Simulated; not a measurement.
Crystal: NbRh.

```
CELL_PARAMETERS angstrom
2.84200 0.00000 0.00000
0.00000 2.84200 0.00000
0.00000 0.00000 3.80900
ATOMIC_POSITIONS crystal
Rh 0.50000 0.50000 0.50000
Nb 0.00000 0.00000 0.00000
```

```yaml
Program: an electronic-structure code
Task: single point
Functional: PBEsol
Potentials_or_basis: all-electron LAPW, scalar-relativistic
Cutoff: 247 eV (chosen from the basis error)
Basis_error_allowed: 0.001 eV/atom
k_mesh: 9 × 9 × 7
Occupations: fermi-dirac, width 0.05 eV
Spin: no spin polarisation
```

On this cell: pressure -1.0 GPa; largest force under 0.003 eV/Å; band gap on the k mesh none (metal or under the smearing width).

The same run follows on a disturbed copy (atoms moved at random, drawn with an rms of 0.05 Å):

```xyz
2
Lattice="2.8420 0.0000 0.0000 0.0000 2.8420 0.0000 0.0000 0.0000 3.8090" Properties=species:S:1:pos:R:3 pbc="T T T"
Rh    1.4152    1.4039    1.9048
Nb   -0.0032    0.0407   -0.0658
```

**Question.** What changes?

**Answer.** The energy (extrapolated to zero smearing) moves by +12.4 meV/atom; pressure -0.4 GPa; largest force 0.597 eV/Å; band gap on the k mesh none (metal or under the smearing width).

Forces on the atoms (eV/Å):
```
Rh   0.011  0.255 -0.539
Nb  -0.011 -0.255  0.539
```

Stress tensor (GPa, compression positive):
```
-1.49  0.00 -0.02
 0.00 -1.58 -0.54
-0.02 -0.54  1.84
```

Run times: of two timed runs behind this (PBEsol single point; inputs of 2 atoms), the shorter needed 21 s of wall time and the longer 2.7 min, on one thread of Arm Neoverse V2. Launch command: `dft run input.yaml --threads 1 --pin off --max-ram 3072MiB --backend cpu --events-out ev --progress --plain --runs-dir out`. The hosts were shared, and the program was a development build.
